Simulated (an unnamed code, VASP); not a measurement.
## TaC in VASP and in the unnamed code

```
Ta C
1.0
     0.00000    2.22300    2.22300
     2.22300    0.00000    2.22300
     2.22300    2.22300    0.00000
Ta C
1 1
Direct
  0.00000 0.00000 0.00000
  0.50000 0.50000 0.50000
```

Alike in both runs: task single point; functional PBE; k mesh 10 × 10 × 10; occupations gaussian, width 0.02 eV; no spin polarisation.

```csv
,VASP,unnamed code
version,VASP 6.6.1,unnamed code
potentials or method,"VASP PAW PBE potentials, release 54 (Ta_pv, C)",unnamed-code PAW
plane-wave cutoff (eV),520,420
valence electrons in the cell,15,17
```

The unnamed code gave:

- gap on the k mesh at the Fermi level (eV): none
- pressure (GPa): 6.6

Problem. Estimate VASP's values.

Solution. gap on the k mesh at the Fermi level (eV): none; pressure (GPa): 7.3.

A gap of «none» marks a metal or a gap that the smearing closes. The two sets of potentials don't hold the same shells in valence.

Caveats: the pressure holds a Pulay correction of +0.3 GPa for the finite cutoff (unnamed code). Spin-orbit coupling is left out, which matters for the levels of Ta.

Time and hardware:

- unnamed code: 0.45 s of wall time on 2 threads of an Intel Xeon 6975P-C (Granite Rapids), started by `dft run input.yaml --threads 2 --pin off --max-ram 5632MiB --backend cpu --events-out ev --progress --plain --runs-dir out`.

Each time is that of a single run on a shared host, so it is rough. A run may also have computed things that aren't shown. The unnamed code was a development build. These times show the scale of the cost.
